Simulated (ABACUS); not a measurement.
Crystal: TlCl.

```xyz
2
Lattice="0.0000 3.2196 3.2196 3.2196 0.0000 3.2196 3.2196 3.2196 0.0000" Properties=species:S:1:pos:R:3 pbc="T T T"
Tl    0.0000    0.0000    0.0000
Cl    3.2196    3.2196    3.2196
```

The cell comes from a database or a generator and needn't be the stable form of this composition.

- Program: ABACUS 3.10.1
- Task: single point
- Functional: PBE
- Potentials or basis: PseudoDojo NC SR 0.4.1 PBE standard
- Cutoff: 830 eV
- Density cutoff: 3320 eV
- Basis: plane waves
- k mesh: 7 × 7 × 7
- Occupations: fermi-dirac, width 0.05 eV
- Spin: no spin polarisation

On this cell: pressure 0.8 GPa; largest force zero by symmetry; band gap on the k mesh 2.73 eV, direct.

The same run follows on a disturbed copy (atoms moved at random, drawn with an rms of 0.05 Å):

```xyz
2
Lattice="0.0000 3.2196 3.2196 3.2196 0.0000 3.2196 3.2196 3.2196 0.0000" Properties=species:S:1:pos:R:3 pbc="T T T"
Tl   -0.0150   -0.0442    0.0206
Cl    3.2113    3.2214    3.2508
```

Question: What does the disturbed cell give?

Answer: The energy moves by +0.3 meV/atom; pressure 0.8 GPa; largest force 0.029 eV/Å; band gap on the k mesh 2.73 eV, direct.

Forces in eV/Å, atoms in the order of the input:
```
Tl   0.004  0.028  0.006
Cl  -0.004 -0.028 -0.006
```

Caveats: spin-orbit coupling is left out, which as a rule narrows the gap of such compounds by several tenths of an eV; an odd mesh through Γ misses points on the zone boundary, where band edges often lie.

Run times: of two timed runs behind this (PBE single point; inputs of 2 atoms), the shorter needed 4.2 s of wall time and the longer 35 s, on 4 MPI ranks of Intel Xeon 6975P-C (Granite Rapids). Launch command: `OMP_NUM_THREADS=1 mpirun -np 4 abacus > log`. The hosts were shared with other jobs, which can slow a run.
